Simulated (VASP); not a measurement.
# SiO₂: convergence, relaxation of the atoms

SiO₂, P1 (no. 1), 9 atoms in the cell. PBE, relaxation of the atoms; PAW potentials Si, O (PBE set). VASP 6.6.1.

Wanted: energy within 1 meV/atom; two shortest distances of each atom within 0.01 Å.

Energy: the end points lie up to 7 meV/atom apart, so some runs ended in another structure or stopped before they left it.

POSCAR:
```
SiO2
1.0
    5.0605222284      0.0000000000      0.0000000000
   -2.5302611142      4.3825408062      0.0000000000
    0.0000000000      0.0000000000      5.5413533100
Si O
3 6
Direct
    0.5177980000      0.0105980000      0.0016950000
    0.4958880000      0.5119220000      0.6698110000
    0.0038150000      0.5067960000      0.3354550000
    0.2194300000      0.7894530000      0.1710660000
    0.2038080000      0.4122440000      0.4915360000
    0.4322960000      0.2068420000      0.8272410000
    0.7852300000      0.2021490000      0.1643320000
    0.8044230000      0.6008560000      0.5101510000
    0.5373130000      0.7591410000      0.8287120000
```

The series start from Force threshold EDIFFG (eV/Å): -0.02; Electronic threshold EDIFF (eV): 1e-6; Relaxation method: conjugate gradient, POTIM 0.5; Mixing and least electronic steps: default. Each series keeps the choices made before it, and each single choice may use up half of a tolerance.

## Force threshold EDIFFG (eV/Å)

| Force threshold EDIFFG (eV/Å) | Energy less reference (meV/atom) | Two shortest distances of each atom, largest deviation (Å) | Time (s) |
|---|---|---|---|
| -0.1 | 6.9 | 0.015 | 56 |
| -0.05 | 6.9 | 0.015 | 64 |
| -0.03 | 6.8 | 0.015 | 69 |
| -0.02 | 6.8 | 0.015 | 71 |
| -0.01 | 0.0 | 0.000 | 240 |
| -0.005 | 0.0 | 0.000 | 269 |
| -0.002 (reference) | 0.0 | 0.000 | 284 |

Chosen: -0.01, the loosest value from which every tighter one stays within half of the tolerance.

## Electronic threshold EDIFF (eV)

| Electronic threshold EDIFF (eV) | Energy less reference (meV/atom) | Two shortest distances of each atom, largest deviation (Å) | Time (s) |
|---|---|---|---|
| 0.001 | 6.8 | 0.015 | 48 |
| 0.0001 | 0.0 | 0.001 | 192 |
| 1e-5 | 0.0 | 0.000 | 206 |
| 1e-6 | 0.0 | 0.001 | 240 |
| 1e-7 (reference) | 0.0 | 0.000 | 273 |

Chosen: 0.0001.

## Relaxation method

| Relaxation method | Energy less reference (meV/atom) | Two shortest distances of each atom, largest deviation (Å) | Time (s) |
|---|---|---|---|
| conjugate gradient, POTIM 0.5 | 0.0 | 0.000 | 192 |
| conjugate gradient, POTIM 0.2 | 0.0 | 0.000 | 156 |
| conjugate gradient, POTIM 1.0 | 0.0 | 0.001 | 191 |
| quasi-Newton, POTIM 0.5 | 6.8 | 0.015 | 54 |
| quasi-Newton, POTIM 0.3, 10 steps kept | 6.8 | 0.015 | 42 |
| quasi-Newton, POTIM 0.5, at least 5 electronic steps | 6.9 | 0.015 | 149 |
| damped dynamics, POTIM 0.2, SMASS 0.4 | crashed | crashed | 38 |
| damped dynamics, POTIM 0.4, SMASS 0.8 | crashed | crashed | 32 |
| velocity quench, POTIM 0.1 | no result | no result | 189 |

Chosen: conjugate gradient, POTIM 0.2; it saves 36.7 s of 192.

VASP's message at the runs that stop: internal error in: us.F  at line: 1398 internal ERROR SETYLM_AUG: -10 -34 39 39 -11 1 -35 If you are not a developer, you should not encounter this problem. Please submit a bug report.

VASP's message at the runs that stop: internal error in: us.F  at line: 1398 internal ERROR SETYLM_AUG: 48 -23 51 51 47 1 -24 If you are not a developer, you should not encounter this problem. Please submit a bug report.

## Mixing and least electronic steps

| Mixing and least electronic steps | Energy less reference (meV/atom) | Two shortest distances of each atom, largest deviation (Å) | Time (s) |
|---|---|---|---|
| default | 0.0 | 0.000 | 156 |
| MAXMIX 40 | 0.0 | 0.000 | 204 |
| NELMIN 4 | 0.0 | 0.001 | 222 |
| NELMIN 4, MAXMIX 40 | 0.0 | 0.001 | 231 |
| ALGO Fast | 6.8 | 0.015 | 63 |

Chosen: default; no other choice that stays within half of the tolerance saves 30 % of the time.

## All choices together

| Input | Energy less reference (meV/atom) | Two shortest distances of each atom, largest deviation (Å) | Time (s) |
|---|---|---|---|
| program defaults (naive) | 6.9 | 0.015 | 42 |
| chosen settings | 0.0 | 0.001 | 156 |
| reference settings throughout | 0.0 | 0.000 | 326 |

The tolerance is met.

## The input

INCAR:
```
SYSTEM = SiO2
PREC = Normal ; ENCUT = 500
EDIFF = 1E-4 ; ISMEAR = 0
SIGMA = 0.05 ; LREAL = .FALSE.
LASPH = .TRUE. ; NELM = 100
ALGO = Normal ; LWAVE = .FALSE.
LCHARG = .FALSE. ; IBRION = 2
NSW = 150 ; ISIF = 2
EDIFFG = -0.01 ; POTIM = 0.2
KPAR = 8
```

KPOINTS:
```
k-points
0
Gamma
  4 4 3
```

Commands:
```
cat potpaw_PBE.64/Si/POTCAR potpaw_PBE.64/O/POTCAR > POTCAR
mpirun -np 8 vasp_std > vasp.out
```

Limits: the start was distorted on purpose (atoms moved at random), so the space group given is the start's and not the crystal's.

The chosen input took VASP 6.6.1 156 s on 8 cores (Intel Xeon 6975P-C (Granite Rapids)), a shared host.

## An input that fails: ionic step far too long

VASP's message: internal error in: us.F  at line: 1398 internal ERROR SETYLM_AUG: 23 -34 39 39 22 1 -35 If you are not a developer, you should not encounter this problem. Please submit a bug report.

Changes against the starting input:
```
- NELM = 100
- IBRION = 2
- NSW = 150
- POTIM = 0.5
+ NELM = 60
+ IBRION = 3
+ NSW = 30
+ POTIM = 5.0
+ SMASS = 0.4
```
